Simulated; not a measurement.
Theory: DFT PBEsol, scalar-relativistic, plane waves, PAW.

Settings: cutoff 420 eV, Γ-centred mesh 6×6×6 on the computed 2-atom cell, Gaussian smearing of 0.02 eV; no spin polarisation.

```
Ca Se
1.0
    -0.05676    3.29571    3.29571
     3.27122    0.10362    3.13533
     3.27122    3.13533    0.10362
Ca Se
1 1
Direct
  0.99604 0.98286 0.98286
  0.75396 0.76714 0.76714
```

Task: Is this geometry at equilibrium? Which atom feels the largest force?

Result: It isn't. Atom 2 (Se) feels (-0.91, -1.08, -1.08) eV/Å, 1.773 eV/Å in size, and symmetry-related atoms feel the same size.

Task: Give all forces and the stress.

Result:
| atom | Fx | Fy | Fz |
| --- | --- | --- | --- |
| Ca1 | 0.908 | 1.077 | 1.077 |
| Se2 | -0.908 | -1.077 | -1.077 |
Stress (GPa, compression positive):
```
1.76 3.36 3.36
3.36 2.74 2.07
3.36 2.07 2.74
```

This zinc-blende form isn't the usual stable structure of the compound.

The PBEsol single point behind this (2 atoms in its input) needed 14 s (wall time) on one thread (processor not recorded). The command was `dft run input.yaml --threads 1 --pin off --max-ram 1331MiB --backend cpu --events-out ev --progress --plain --runs-dir out`. The program was a development build.
